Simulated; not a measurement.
A run of the program:

input.yaml

```yaml
crystal:
  lattice:
    - [5.1487, 0.0, 0.0]
    - [0.0, 5.2023, 0.0]
    - [-0.8477618041, 0.0, 5.2551587544]
  atoms:
    - { symbol: Zr, position: [0.2762, 0.4603, 0.709] }
    - { symbol: Zr, position: [0.7238, 0.9603, 0.791] }
    - { symbol: Zr, position: [0.7238, 0.5397, 0.291] }
    - { symbol: Zr, position: [0.2762, 0.0397, 0.209] }
    - { symbol: O, position: [0.0694, 0.1685, 0.8463] }
    - { symbol: O, position: [0.9306, 0.6685, 0.6537] }
    - { symbol: O, position: [0.9306, 0.8315, 0.1537] }
    - { symbol: O, position: [0.0694, 0.3315, 0.3463] }
    - { symbol: O, position: [0.449, 0.7441, 0.9792] }
    - { symbol: O, position: [0.551, 0.2441, 0.5208] }
    - { symbol: O, position: [0.551, 0.2559, 0.0208] }
    - { symbol: O, position: [0.449, 0.7559, 0.4792] }
hamiltonian:
  xc: pbe
  pseudopotentials: { kind: paw }
kpoints:
  mp_grid: { grid: [4, 4, 4] }
scf:
  occupations: { method: fermi_dirac, width: 0.05 }
output:
  forces: true
  stress: true
  eigenvalues: true
```

Potentials or basis: built-in PAW.

Run with:

```sh
$ dft run input.yaml --threads 2 --pin off --max-ram 5120MiB --backend cpu --events-out ev --progress --plain --runs-dir out
```

Hardware: 2 threads of Arm Neoverse V1 (shared host).

Problem. Estimate the wall time of this run.

Solution. Run time: 7.6 s on 2 threads of Arm Neoverse V1 (shared host), peak memory 0.51 GiB. Counts: scf iterations 7, plane waves 2755, k points 30, bands 60.
